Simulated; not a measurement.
# TiPd: the effect of functional

TiPd:

```
Pd Ti
1.0
     2.86991    0.00000    0.00000
     0.00000    2.86991    0.00000
     0.00000    0.00000    3.94158
Pd Ti
1 1
Direct
  0.50000 0.50000 0.50000
  0.00000 0.00000 0.00000
```

The cell comes from a database or a generator and needn't be the stable form of this composition.

The cell isn't the ideal one: volume scaled by 1.06.

Alike in all runs:

- Program: an electronic-structure code
- Task: single point
- Potentials or basis: built-in PAW
- k mesh: 9 × 9 × 7
- Occupations: fermi-dirac, width 0.05 eV
- Spin: no spin polarisation

One run gave: pressure -12.0 GPa. Which functional did it use?
A. PBEsol
B. LDA
C. r2SCAN

A.

| functional | cutoff | pressure (GPa) |
| --- | --- | --- |
| LDA | 420 eV (not typed: the program's choice for these potentials) | -16.6 |
| PBEsol | 420 eV (not typed: the program's choice for these potentials) | -12.0 |
| r2SCAN | 500 eV (not typed: the program's choice for these potentials) | -8.8 |

Caveats: the PAW data sets come from PBE, with cores solved anew for the run's functional, which leaves a small shift of forces and pressure.

Runs at the PBE level aren't shown here.

Wall-clock times with 2 atoms in the input: LDA single point, 2.1 s; PBEsol single point, 2.9 s; r2SCAN single point, 5 s. They ran on one thread of Intel Xeon at 2.3 GHz. Each time covers all that its run computed. The hosts were shared, so the times are rough. The program was a development build.
